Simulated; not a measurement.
# Convergence of TiSi with the k-point mesh

The calculation used an electronic-structure code, DFT r2SCAN, scalar-relativistic, plane waves, PAW.

```
Ti Si
1.0
     3.80857   -0.00309    0.00726
     0.00262    1.81996    2.14759
     0.00556   -1.77657    2.11095
Ti Si
1 1
Direct
  0.02486 0.00059 0.04111
  0.48513 0.58434 0.57323
```

The plane-wave cutoff is 500 eV. The occupation rule is Gaussian smearing, 0.1 eV and the spin treatment is unpolarised.

The atoms stay fixed while the k-point mesh is varied. ΔE is the energy extrapolated to zero smearing, less that of the reference run (8×10×10). The cell was strained and its atoms displaced at random, so that forces don't vanish. The meshes are Γ-centred. Pressure is positive in compression.

Times are rough; the reference took 17 s on 1 thread of Oxide Virtual Turin-like Processor (Zen 5), with other jobs on the host, peak memory 0.61 GiB.

Problem. Tried: 1×1×1, 2×2×2, 4×4×4, 4×6×6, 6×8×8, 8×10×10. From which k-point mesh on does the energy per atom stay within 100, 10 and 1 meV of the reference?

Solution. 4×4×4 for 100 meV, 4×6×6 for 10 meV, none but the reference for 1 meV. The reference itself isn't shown to be converged. At 4×6×6, where the energy is within 10 meV, force components still miss by up to 0.021 eV/Å, where the largest force is 1.620 eV/Å.

| mesh | ΔE (meV/atom) | P (GPa) | largest change of a force component (eV/Å) | irreducible points | wall time (s) |
| --- | --- | --- | --- | --- | --- |
| 1×1×1 | -259 | -6.30 | 0.863 | 1 | 1.6 |
| 2×2×2 | -754 | -1.05 | 0.389 | 8 | 1.8 |
| 4×4×4 | 22.0 | 1.87 | 0.115 | 36 | 2.5 |
| 4×6×6 | 4.79 | 2.24 | 0.021 | 76 | 3.8 |
| 6×8×8 | 4.00 | 2.46 | 0.035 | 196 | 8.1 |
| 8×10×10 | 0.00 | 2.32 | 0.000 | 404 | 17 |